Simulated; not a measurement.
# CdS with Zn replacing Cd: Gradients around a point defect

Defect: Zn replacing Cd, neutral cell, 32 atoms; a supercell of CdS (wurtzite type, P6_3mc) built from a structure deposited in the COD, with all atoms left at the host's positions.

Space group P3m1 (No. 156); a = 8.3000, c = 13.4740 Å, γ = 120.00°.

```csv
site,Wyckoff,site symmetry,x,y,z
Zn,1a,3m.,0.0000,0.0000,0.0000
Cd2,1a,3m.,0.0000,0.0000,0.5000
Cd3,3d,.m.,0.0000,0.5000,0.0000
Cd4,3d,.m.,0.0000,0.5000,0.5000
Cd9,3d,.m.,0.1667,0.8333,0.2500
Cd10,3d,.m.,0.1667,0.8333,0.7500
Cd15,1c,3m.,0.6667,0.3333,0.2500
Cd16,1c,3m.,0.6667,0.3333,0.7500
S17,1a,3m.,0.0000,0.0000,0.1875
S18,1a,3m.,0.0000,0.0000,0.6875
S19,3d,.m.,0.0000,0.5000,0.1875
S20,3d,.m.,0.0000,0.5000,0.6875
S25,3d,.m.,0.1667,0.8333,0.4375
S26,3d,.m.,0.1667,0.8333,0.9375
S31,1c,3m.,0.6667,0.3333,0.4375
S32,1c,3m.,0.6667,0.3333,0.9375
```

One atom of each set is listed.

Level of theory: DFT, PBE, plane waves and PAW, scalar-relativistic, 420 eV cutoff, Γ-centred 3×3×2 k-points, Fermi–Dirac smearing 0.01 eV.

C_Q = eQV_zz/h, which is 24.18 MHz for Q = 1 b and V_zz = 10²¹ V/m²; η = (V_xx − V_yy)/V_zz.

Moments used: Q(67Zn) = 122.0 mb; Q(33S) = -69.40 mb. A dash for C_Q marks nuclei without such a moment.

The last gradient column comes from a run on the pure host: its own cell of 4 atoms at the same lattice, PBE, 9×9×5 k-points, atoms as given. Small differences can come from the two k-meshes.

Task: What gradients do the nuclei at and around the defect feel?

Result: The run is not spin-polarised.

```csv
site,atoms alike,distance (Å),to the next image (Å),V_zz (10²¹ V/m²),η,C_Q (MHz),V_zz (η) in the pure host
Zn,1,0.00,8.30,-0.18,0.00,-0.543,Cd -0.38 (0.00)
S17,1,2.53,8.68,1.51,0.00,-2.53,0.11 (0.00)
S26,3,2.54,6.39,1.28,0.13,-2.15,0.11 (0.00)
Cd9,3,4.13,7.18,-0.33,0.45,–,-0.38 (0.00)
Cd10,3,4.13,7.18,-0.34,0.03,–,-0.38 (0.00)
Cd3,3,4.15,4.15,-0.43,0.08,–,-0.38 (0.00)
S31,1,7.60,7.60,0.12,0.00,-0.205,0.11 (0.00)
Cd4,3,7.91,7.91,-0.36,0.02,–,-0.38 (0.00)
```

The nearest sites are listed, then the nearest (where missing) and the farthest of each element: 8 of 16 sites, with |V_zz| up to 0.44 on the others.

Against the pure host, among the host's own atoms, the gradient tensor moves most on S17 at 2.53 Å, by 1.40 along its most changed direction (V_zz from 0.11 to 1.51); on Cd4, the farthest listed (7.91 Å), it moves by 0.03. On S26 the largest value lies along another axis than in the host, so the two V_zz can't be compared directly.

The impurity has 4 S at 2.53–2.54 Å.

The defect repeats with the cell of 32 atoms, so it feels its images. Cd3, S31 and Cd4 lie about as near to a second image as to the first, so V_zz and η there (zeros too) aren't those beside a lone defect. Without spin–orbit coupling (the program notes it for Cd) the gradients can shift by some per cent, and by up to a factor of two as the program warns. The neighbours have not yet relaxed around the defect (largest force 0.98 eV/Å), and relaxing can change the values around it severalfold.

Timing: of two timed runs behind this (inputs of 4 to 32 atoms), the shorter took 26 s of wall time and the longer 46 s, on 1 to 4 threads of Arm Neoverse N1 or Arm Neoverse V2. Launch command of the longer: `dft run input.yaml --threads 4 --pin off --max-ram 8192MiB --backend cpu --events-out ev --progress --plain --runs-dir out`. The machines were shared with other jobs. The program was a development build.
